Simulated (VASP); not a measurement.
## SrGaGeH: single point with r2SCAN

The system is SrGaGeH.

```
Sr H Ge Ga
1.0
     4.24337    0.00000    0.00000
    -2.12168    3.67487    0.00000
     0.00000    0.00000    4.99413
Sr H Ge Ga
1 1 1 1
Cartesian
  0.0000 0.0000 0.0000
  2.1219 1.2248 4.5227
  -0.0002 2.4500 2.1984
  2.1219 1.2248 2.7892
```

| Item | Value |
| --- | --- |
| Program | VASP 6.6.1 |
| Task | single point |
| Functional | r2SCAN |
| Potentials or basis | VASP PAW PBE potentials, release 64 (Sr_sv, H, Ge_d, Ga_d) |
| Cutoff | 520 eV |
| k mesh | 5 × 5 × 4 |
| Occupations | fermi-dirac, width 0.1 eV |
| Spin | no spin polarisation |
| Dipole correction | no |
| Further INCAR settings | ALGO = Normal; EDIFF = 1e-06; NBANDS = 27 |

```json
{
  "Pressure": "-0.9 GPa",
  "Largest force": "0.050 eV/Å",
  "Band gap on the k mesh": "0.79 eV, direct"
}
```

Forces on the atoms (eV/Å):
```
Sr   0.000  0.000  0.050
H   -0.001  0.000 -0.027
Ge   0.004 -0.002 -0.005
Ga  -0.003  0.002 -0.018
```

Stress tensor (GPa, compression positive):
```
-1.09  0.00  0.00
 0.00 -1.08  0.00
 0.00  0.00 -0.61
```

Levels at points of the mesh, in eV from the valence-band top:
```csv
k point,band 15,band 16,band 17,band 18,band 19,band 20,band 21,band 22,band 23,band 24
"(0.00, 0.00, 0.00)",-10.81,-5.06,-1.70,-0.53,-0.53,0.96,3.68,3.69,4.73,4.84
"(0.00, 0.00, 0.50)",-10.26,-6.55,-0.04,-0.04,0.00,0.79,2.13,2.13,3.32,3.32
```

Wall time 90 s on 1 thread of Intel(R) Xeon(R) 6975P-C (Granite Rapids), with other jobs on the host, peak memory 0.25 GiB.

Caveat: the PAW data sets were made with another functional, which shifts forces and pressure a little; an odd mesh through Γ misses points on the zone boundary, where band edges often lie. r2SCAN opens gaps a little over a GGA but as a rule still falls short of measured ones.
